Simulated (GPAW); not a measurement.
# GaSb (P6_3mc) in GPAW: convergence with plane-wave cutoff (eV)

Aim: find how far plane-wave cutoff (eV) must go before the results for GaSb settle, at RPBE. This setting moves, with any that are tied to it; all else stays.

Everything below comes from runs of GPAW 26.7.0. Logs are shortened: lines on timing, memory, paths and dates and some standing lists are left out, and cuts for length are marked. The log counts tension as positive stress, the text compression.

**1. Starting point**

Symmetry: P6_3mc, No. 186, hexagonal system. The conventional cell has a = 4.321 Å, b = 4.321 Å, c = 7.133 Å, α = 90.00°, β = 90.00°, γ = 120.00°. Sb (site symmetry 3m) is surrounded by 4 Ga at 2.65 to 2.66 Å. Ga (site symmetry 3m) is surrounded by 4 Sb at 2.65 to 2.66 Å.

Measurements of this composition are mostly on another form, of space group No. 216.

**2. With plane-wave cutoff (eV) 200**

File run.py:

```python
from ase.dft.bandgap import bandgap
from ase.io import read, write
from ase.units import GPa
from gpaw import GPAW, PW

atoms = read('POSCAR')

calc = GPAW(mode=PW(200),
            xc='RPBE',
            kpts={'size': (5, 5, 3), 'gamma': True},
            occupations={'name': 'fermi-dirac', 'width': 0.05},
            nbands=31,
            convergence={'density': 1e-05, 'energy': 1e-05},
            maxiter=100,
            txt='gpaw.txt')
atoms.calc = calc
energy = atoms.get_potential_energy()
forces = atoms.get_forces()
stress = atoms.get_stress()
calc.write('gs.gpw')
write('result.traj', atoms)
print(f'Energy: {energy:.6f} eV')
print('Forces (eV/A):')
print(forces.round(4))
print('Stress (GPa):', (stress / GPa).round(3))
print('Fermi level:', round(calc.get_fermi_level(), 4), 'eV')
print(f'Gap: {bandgap(calc)[0]:.4f} eV, direct: {bandgap(calc, direct=True)[0]:.4f} eV')
```

File POSCAR:

```
GaSb
1.0
    4.3205190237      0.0000000000      0.0000000000
   -2.1602595118      3.7416792320      0.0000000000
    0.0000000000      0.0000000000      7.1329654700
Sb Ga
2 2
Direct
    0.3333333333      0.6666666667      0.3742169200
    0.6666666667      0.3333333333      0.8742169200
    0.3333333333      0.6666666667      0.0006830800
    0.6666666667      0.3333333333      0.5006830800
```

Potentials or basis: the program's PAW data sets (release 1.2.1) made for this functional, pw.

The run is started by

```sh
$ OMP_NUM_THREADS=1 python run.py
```

gpaw.txt:

```text
__  _  _
 | _ |_)|_||  |
 |__||  | ||/\| - 26.7.0

Input parameters:
  mode=PW(ecut=200.0),
  convergence={'density': 1e-05, 'energy': 1e-05},
  kpts=MonkhorstPack(size=(5, 5, 3), gamma=True),
  maxiter=100,
  nbands=31,
  occupations=Occupations(name='fermi-dirac', width=0.05),
  xc=XC(name='RPBE')

Diagonalizing LCAO Hamiltonian
Converting LCAO to pw mode

            Sb

        Sb  Ga

        Ga

Atoms  # Å, Bohr magnetons
|   | symbol |         x |        y |        z |    initial magnetic moments |
|---|--------|-----------|----------|----------|-----------------------------|
| 0 |     Sb | -0.000000 | 2.494453 | 2.669276 | ( 0.0000,  0.0000,  0.0000) |
| 1 |     Sb |  2.160260 | 1.247226 | 6.235759 | ( 0.0000,  0.0000,  0.0000) |
| 2 |     Ga | -0.000000 | 2.494453 | 0.004872 | ( 0.0000,  0.0000,  0.0000) |
| 3 |     Ga |  2.160260 | 1.247226 | 3.571355 | ( 0.0000,  0.0000,  0.0000) |

Unit cell  # Å
| periodic |         x |        y |        z |  lengths |     angles |
|----------|-----------|----------|----------|----------|------------|
|      yes |  4.320519 | 0.000000 | 0.000000 | 4.320519 |  90.000000 |
|      yes | -2.160260 | 3.741679 | 0.000000 | 4.320519 |  90.000000 |
|      yes |  0.000000 | 0.000000 | 7.132965 | 7.132965 | 120.000000 |

Number of symmetries: 6
Symmetry operations  # r_c * U_cc + t_c -> r_c
|   | kind |            matrix            |
|---|------|------------------------------|
| 0 |  σ   |  1, 1, 0,  0,-1, 0,  0, 0, 1 |
| 1 |  E   |  1, 0, 0,  0, 1, 0,  0, 0, 1 |
| 2 |  C3  |  0, 1, 0, -1,-1, 0,  0, 0, 1 |
| 3 |  σ   |  0,-1, 0, -1, 0, 0,  0, 0, 1 |
| 4 |  σ   | -1, 0, 0,  1, 1, 0,  0, 0, 1 |
| 5 |  C3  | -1,-1, 0,  1, 0, 0,  0, 0, 1 |

BZ-sampling:
  Number of BZ points: 75
  Number of IBZ points: 12

  Monkhorst-Pack size: [5, 5, 3]
  Monkhorst-Pack shift: [0, 0, 0]

K-points  # in reciprocal-cell coordinates
|     |                                coordinates |     weight |
|-----|--------------------------------------------|------------|
|   0 | (  0.00000000,   0.00000000,   0.00000000) | 0.01333333 |
|   1 | (  0.00000000,   0.00000000,   0.33333333) | 0.02666667 |
|   2 | (  0.20000000,   0.00000000,  -0.33333333) | 0.08000000 |
|   3 | (  0.20000000,   0.00000000,   0.00000000) | 0.08000000 |
|   4 | (  0.20000000,   0.00000000,   0.33333333) | 0.08000000 |
|   5 | (  0.40000000,  -0.20000000,   0.00000000) | 0.08000000 |
|   6 | (  0.40000000,  -0.20000000,   0.33333333) | 0.16000000 |
|   7 | (  0.40000000,   0.00000000,  -0.33333333) | 0.08000000 |
|   8 | (  0.40000000,   0.00000000,   0.00000000) | 0.08000000 |
|   9 | (  0.40000000,   0.00000000,   0.33333333) | 0.08000000 |
| ... |                                            |            |
|  11 | (  0.40000000,   0.40000000,   0.33333333) | 0.16000000 |

Plane wave coefficients: 755
Cutoff: 200.0 eV

Spin-components: 1 (collinear spins)
Bands:           31
Projectors:      22
Spin-degeneracy: 2
Datatype:        complex128

Parallelization:
  kpt:    1
  domain: 1
  band:   1

Density:
  Valence electrons: 36.0
  Components: 1
  Grid points: [15 15 24]
  Charge: 0.0  # |e|

Potential:
  Grid points: [15 15 24]

species:
  Sb:
    name:    Antimony
    Z:       51.0
    valence: 15
    core:    36
    charge:  0.0  # [|e|]
    compensation charges:
      type: gauss
      rc: 0.36  # [Å]
      lmax: 2
    cutoffs:
      filter: 2.23  # [Å]
      core: 2.23  # [Å]
    projectors
    | kind |    occ | energy [eV] | rcut [Å] |
    |------|--------|-------------|----------|
    |   5s |  2.000 |     -12.749 |    1.154 |
    |   5p |  3.000 |      -4.786 |    1.233 |
    |   4d | 10.000 |     -33.516 |    1.196 |
    |    s |        |      14.463 |    1.154 |
    |    p |        |      22.425 |    1.233 |
    |    d |        |      -6.304 |    1.196 |

    Using partial waves for Sb as LCAO basis

  Ga:
    name:    Gallium
    Z:       31.0
    valence: 3
    core:    28
    charge:  0.0  # [|e|]
    compensation charges:
      type: gauss
      rc: 0.37  # [Å]
      lmax: 2
    cutoffs:
      filter: 2.06  # [Å]
      core: 4.17  # [Å]
    projectors
    | kind |    occ | energy [eV] | rcut [Å] |
    |------|--------|-------------|----------|
    |   4s |  2.000 |      -8.878 |    1.164 |
    |   4p |  1.000 |      -2.543 |    1.164 |
    |    s |        |      18.334 |    1.164 |
    |    p |        |      24.668 |    1.164 |
    |    d |        |       0.000 |    1.164 |

    Using partial waves for Ga as LCAO basis

Reference energy: -458362.457184  # eV

eigensolver:
  PPCG
  Converge bands: occupied
  niter=2

density mixing:
  MSR1-Mixer
  Pratt-step length: 0.05
  Maximum mixing coefficient: 0.75
  Old densities: 10
  SVD Regularization: 0.005
  Good broyden scale: 1.0
  Trust region scale: 1.0
  Backstep threshold: 4.0
  History deletion threshold: 6.0
  Fourier metric: weight=20.0, sigma=0.015

occupation numbers:
  Fermi-Dirac:
    width: 0.0500  # eV

poisson solver:
  ecut: 1600.0  # eV

xc functional:
  name: RPBE with 2 nearest neighbor stencil

convergence criteria:
[... 6 lines left out ...]
|iter     | |      energy | eigst |  dens |
|---------|-|-------------|-------|-------|
|iter:   1| |  -11.679213 | -0.87 |       |
|iter:   2| |  -11.685770 | -2.95 | -1.27 |
|iter:   3| |  -11.718215 | -2.62 | -1.29 |
|iter:   4| |  -11.731435 | -3.40 | -1.81 |
|iter:   5| |  -11.732123 | -4.48 | -2.54 |
|iter:   6| |  -11.732373 | -5.31 | -2.89 |
|iter:   7| |  -11.732377c| -6.60 | -3.77 |
|iter:   8| |  -11.732377c| -7.37 | -4.19 |
|iter:   9| |  -11.732377c| -8.48c| -4.64 |
|iter:  10| |  -11.732377c| -8.44c| -5.16c|

Converged in 10 steps
Energy contributions relative to reference atoms: (reference = -458362.457184)

Energy contributions:
  Kinetic:          79.828844
  Coulomb:         -71.335774
  Zero:              0.086163
  External:          0.000000
  Xc:              -20.310549
  Entropy:          -0.002122
  Spinorbit:         0.000000
  ----------------------------
  Free energy:     -11.733438
  Extrapolated:    -11.732377

dipole moment: (-0.000037, -0.000053, -12.716148)  # |e|*Ang

Fermi level: 5.138
Eigenvalues  # (at kpt = [0.000, 0.000, 0.000])
| band index |      eig [eV] | occ [0-2] |
|------------|---------------|-----------|
|          0 |       -23.581 |     2.000 |
|        ... |               |           |
|         10 |        -6.429 |     2.000 |
|         11 |        -4.892 |     2.000 |
|         12 |        -1.329 |     2.000 |
|         13 |         3.794 |     2.000 |
|         14 |         3.794 |     2.000 |
|         15 |         4.831 |     1.996 |
[... 8 lines left out ...]
|         24 |         9.452 |     0.000 |
|         25 |        10.911 |     0.000 |
|        ... |               |           |
|         30 |        13.652 |     0.000 |

Gap: 0.138 eV
Transition (v -> c):
  (s=0, k=0, n=17, [0.00, 0.00, 0.00]) -> (s=0, k=0, n=18, [0.00, 0.00, 0.00])
No difference between direct/indirect transitions

Forces  # eV/Ang
|        x |        y |        z |
|----------|----------|----------|
| -0.00000 | -0.00000 | -0.00647 |  # Sb   0
|  0.00000 |  0.00000 | -0.00641 |  # Sb   1
| -0.00000 | -0.00000 |  0.00685 |  # Ga   2
|  0.00000 |  0.00000 |  0.00685 |  # Ga   3

Stress tensor  # eV/Ang^3
|         x |         y |         z |
|-----------|-----------|-----------|
| -0.007613 |  0.000000 | -0.000000 |
|  0.000000 | -0.007613 |  0.000000 |
| -0.000000 |  0.000000 | -0.005860 |

# Writing to gs.gpw (mode='')
```

It took 5.2 s on 1 thread of AMD EPYC 7R13 (Zen 3), shared host; peak memory 0.14 GiB.

Results:

```yaml
Free_energy: -11.7334 eV
Pressure: 1.1 GPa
Largest_force: 0.007 eV/Å
Band_gap_on_the_k_mesh: 0.14 eV, direct
```

**3. With plane-wave cutoff (eV) 250**

Changes to run.py since step 2:

```diff
@@ -7,3 +7,3 @@
 
-calc = GPAW(mode=PW(200),
+calc = GPAW(mode=PW(250),
             xc='RPBE',
```

POSCAR is that of step 2.

Potentials or basis: the program's PAW data sets (release 1.2.1) made for this functional, pw.

The run is started by

```sh
$ OMP_NUM_THREADS=1 python run.py
```

Wall time 6 s (1 thread of AMD EPYC 7R13 (Zen 3), shared host); peak memory 0.14 GiB.

Results:

* Free energy: -11.9800 eV
* Pressure: 1.9 GPa
* Largest force: 0.007 eV/Å
* Band gap on the k mesh: 0.13 eV, direct

**4. With plane-wave cutoff (eV) 300**

Changes to run.py since step 3:

```diff
@@ -7,3 +7,3 @@
 
-calc = GPAW(mode=PW(250),
+calc = GPAW(mode=PW(300),
             xc='RPBE',
```

POSCAR is that of step 3.

The run is started by

```sh
$ OMP_NUM_THREADS=1 python run.py
```

Run time: 8.4 s. Hardware: 1 thread of AMD EPYC 7R13 (Zen 3), shared host; peak memory 0.15 GiB.

What came out:

- Free energy: -12.5707 eV
- Pressure: -0.1 GPa
- Largest force: 0.007 eV/Å
- Band gap on the k mesh: 0.12 eV, direct

**5. With plane-wave cutoff (eV) 350**

Changes to run.py since step 4:

```diff
@@ -7,3 +7,3 @@
 
-calc = GPAW(mode=PW(300),
+calc = GPAW(mode=PW(350),
             xc='RPBE',
```

POSCAR is that of step 4.

The run is started by

```sh
$ OMP_NUM_THREADS=1 python run.py
```

It took 7.8 s on 1 thread of AMD EPYC 7R13 (Zen 3), shared host; peak memory 0.16 GiB.

What came out:

```yaml
Free_energy: -13.1756 eV
Pressure: 0.4 GPa
Largest_force: 0.008 eV/Å
Band_gap_on_the_k_mesh: 0.12 eV, direct
```

**6. With plane-wave cutoff (eV) 400**

Changes to run.py since step 5:

```diff
@@ -7,3 +7,3 @@
 
-calc = GPAW(mode=PW(350),
+calc = GPAW(mode=PW(400),
             xc='RPBE',
```

POSCAR is that of step 5.

Potentials or basis: the program's PAW data sets (release 1.2.1) made for this functional, pw.

The run is started by

```sh
$ OMP_NUM_THREADS=1 python run.py
```

Run time: 9.3 s. Hardware: 1 thread of AMD EPYC 7R13 (Zen 3), shared host; peak memory 0.16 GiB.

Results:

```
Free energy            : -13.5461 eV
Pressure               : 1.8 GPa
Largest force          : 0.007 eV/Å
Band gap on the k mesh : 0.12 eV, direct
```

**7. With plane-wave cutoff (eV) 500**

Changes to run.py since step 6:

```diff
@@ -7,3 +7,3 @@
 
-calc = GPAW(mode=PW(400),
+calc = GPAW(mode=PW(500),
             xc='RPBE',
```

POSCAR is that of step 6.

The run is started by

```sh
$ OMP_NUM_THREADS=1 python run.py
```

It took 14 s on 1 thread of AMD EPYC 7R13 (Zen 3), shared host; peak memory 0.19 GiB.

Results (log left out):

```yaml
Free_energy: -13.7758 eV
Pressure: 3.3 GPa
Largest_force: 0.007 eV/Å
Band_gap_on_the_k_mesh: 0.12 eV, direct
```

**8. With plane-wave cutoff (eV) 600**

Changes to run.py since step 7:

```diff
@@ -7,3 +7,3 @@
 
-calc = GPAW(mode=PW(500),
+calc = GPAW(mode=PW(600),
             xc='RPBE',
```

POSCAR is that of step 7.

The run is started by

```sh
$ OMP_NUM_THREADS=1 python run.py
```

Wall time 15 s (1 thread of AMD EPYC 7R13 (Zen 3), shared host); peak memory 0.2 GiB.

It converged, with:

- Free energy: -13.7982 eV
- Pressure: 3.6 GPa
- Largest force: 0.006 eV/Å
- Band gap on the k mesh: 0.12 eV, direct

**9. With plane-wave cutoff (eV) 800**

Changes to run.py since step 8:

```diff
@@ -7,3 +7,3 @@
 
-calc = GPAW(mode=PW(600),
+calc = GPAW(mode=PW(800),
             xc='RPBE',
```

POSCAR is that of step 8.

Potentials or basis: the program's PAW data sets (release 1.2.1) made for this functional, pw.

The run is started by

```sh
$ OMP_NUM_THREADS=1 python run.py
```

Wall time 25 s (1 thread of AMD EPYC 7R13 (Zen 3), shared host); peak memory 0.25 GiB.

The run converged. Its results:

```yaml
Free_energy: -13.7998 eV
Pressure: 3.6 GPa
Largest_force: 0.006 eV/Å
Band_gap_on_the_k_mesh: 0.12 eV, direct
```

**10. With plane-wave cutoff (eV) 1000**

Changes to run.py since step 9:

```diff
@@ -7,3 +7,3 @@
 
-calc = GPAW(mode=PW(800),
+calc = GPAW(mode=PW(1000),
             xc='RPBE',
```

POSCAR is that of step 9.

The run is started by

```sh
$ OMP_NUM_THREADS=1 python run.py
```

Wall time 28 s (1 thread of AMD EPYC 7R13 (Zen 3), shared host); peak memory 0.3 GiB.

Results (log left out):

* Free energy: -13.8003 eV
* Pressure: 3.6 GPa
* Largest force: 0.006 eV/Å
* Band gap on the k mesh: 0.12 eV, direct

**11. Result**

| plane-wave cutoff (eV) | energy less the tightest run, at zero smearing (meV/atom) | pressure (GPa) | gap on the mesh (eV) | SCF cycles | CPU time (s) | peak memory (GiB) |
| --- | --- | --- | --- | --- | --- | --- |
| 200 | 516.70 | 1.13 | 0.138 | 10 | 5.2 | 0.14 |
| 250 | 455.07 | 1.87 | 0.133 | 10 | 5.9 | 0.14 |
| 300 | 307.41 | -0.10 | 0.122 | 10 | 8.4 | 0.15 |
| 350 | 156.18 | 0.44 | 0.119 | 10 | 7.8 | 0.16 |
| 400 | 63.56 | 1.77 | 0.118 | 10 | 9.3 | 0.16 |
| 500 | 6.13 | 3.32 | 0.120 | 10 | 14 | 0.19 |
| 600 | 0.53 | 3.60 | 0.121 | 10 | 15 | 0.2 |
| 800 | 0.13 | 3.61 | 0.121 | 10 | 25 | 0.25 |
| 1000 | 0.00 | 3.61 | 0.121 | 10 | 28 | 0.3 |

Against the tightest run, the energy stays within 1 meV/atom from 600 on; the pressure stays within 0.1 GPa from 600 on; the gap on the mesh stays within 0.01 eV from 300 on. The tightest run that finished is the yardstick and may itself not be fully converged.

Caveats: spin-orbit coupling is left out, which moves the levels of the heavy elements; an odd mesh through Γ misses points on the zone boundary, where band edges often lie.
